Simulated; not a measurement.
Two runs on LiPb

The cell is the one relaxed in the Materials Project (mp-2314), not relaxed further here; entries there can be hypothetical. The listed cell was then made from it by scaling, straining or moving an atom.

First run: DFT, r2SCAN, all-electron LAPW, scalar-relativistic.

Command: `dft run input.yaml --threads 1 --pin off --max-ram 2048MiB --backend cpu --events-out ev --progress --plain --runs-dir out` The run took 16 s on 1 thread of Arm Neoverse V2, with other jobs on the host, peak memory 0.45 GiB.

```yaml
crystal:
  lattice:
    - [3.5840788234, 0.0, 0.0]
    - [0.0, 3.5840788234, 0.0]
    - [0.0, 0.0, 3.5840788234]
  atoms:
    - { symbol: Li, position: [0.0, 0.0, 0.0] }
    - { symbol: Pb, position: [0.5, 0.5, 0.5] }
kpoints:
  mp_grid: { grid: [12, 12, 12] }
scf:
  occupations: { method: fermi_dirac, width: 0.05 }
hamiltonian:
  xc: r2scan
  pseudopotentials: { kind: all_electron, lapw: { basis_error: 0.00025 } }
output:
  forces: true
  stress: true
  eigenvalues: true
```

Result: converged; pressure -1.08 GPa; 9 SCF iterations.

No spin–orbit coupling, which matters for the heavy atoms here.

The input is then changed:

```diff
@@ -8,7 +8,8 @@
     - { symbol: Pb, position: [0.5, 0.5, 0.5] }
 kpoints:
-  mp_grid: { grid: [12, 12, 12] }
+  mp_grid: { grid: [15, 15, 15] }
 scf:
-  occupations: { method: fermi_dirac, width: 0.05 }
+  occupations: { method: cold, width: 0.1 }
+  mixing: { algorithm: broyden, beta: 0.1, ndim: 8 }
 hamiltonian:
   xc: r2scan
```

Problem. Predict the outcome of the changed run.

Solution. It converged; energy at zero smearing -3.9 meV/atom from the first run; pressure -1.22 GPa; 13 SCF iterations.
